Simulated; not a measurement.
**Convergence of Ti₃C₂ with the plane-wave cutoff**

The calculation used an electronic-structure code, DFT PBE, scalar-relativistic, plane waves, PAW.

```
Ti C
1.0
     3.05263    0.02144   -0.02466
    -1.50774    2.61968    0.03027
    -0.12158    0.10213   15.08236
Ti C
6 4
Direct
  0.30343 0.74341 0.83804
  0.60685 0.27453 0.35370
  0.65154 0.30436 0.16152
  0.27614 0.61996 0.65498
  0.95839 0.03576 0.99448
  0.99954 0.97885 0.50471
  0.67488 0.30587 0.91114
  0.33573 0.66735 0.41001
  0.66260 0.27395 0.59344
  0.24874 0.63389 0.08191
```

```
Γ-centred k-mesh               : 10×10×2
occupation rule                : Gaussian smearing, 0.1 eV
spin treatment                 : unpolarised
valence charge of the PAW sets : Ti 12, C 4
```

The atoms stay fixed while the plane-wave cutoff is varied. ΔE is the energy extrapolated to zero smearing, less that of the reference run (600 eV). The cell was strained and its atoms displaced at random, so that forces don't vanish. Pressure is positive in compression and holds a correction for the finite cutoff (Pulay stress).

Times are rough; the reference took 56 s on 2 threads of Intel(R) Xeon(R) Processor @ 2.70GHz, with other jobs on the host, peak memory 1 GiB.

Question: Tried: 200, 250, 300, 350, 420, 600 eV. From which plane-wave cutoff on does the energy per atom stay within 100, 10 and 1 meV of the reference?

Answer: 350 for 100 meV, 420 for 10 meV, none but the reference for 1 meV. The reference itself isn't shown to be converged. At 420 eV, where the energy is within 10 meV, force components already agree to within 0.001 eV/Å, where the largest force is 5.138 eV/Å.

```csv
cutoff (eV),ΔE (meV/atom),P (GPa),largest change of a force component (eV/Å),plane waves at Γ,wall time (s)
200,3672,16.34,1.404,801,19
250,802,8.75,0.459,1049,21
300,136,11.90,0.112,1465,24
350,18.6,11.44,0.014,1815,26
420,2.07,11.40,0.001,2341,43
600,0.00,11.38,0.000,3993,56
```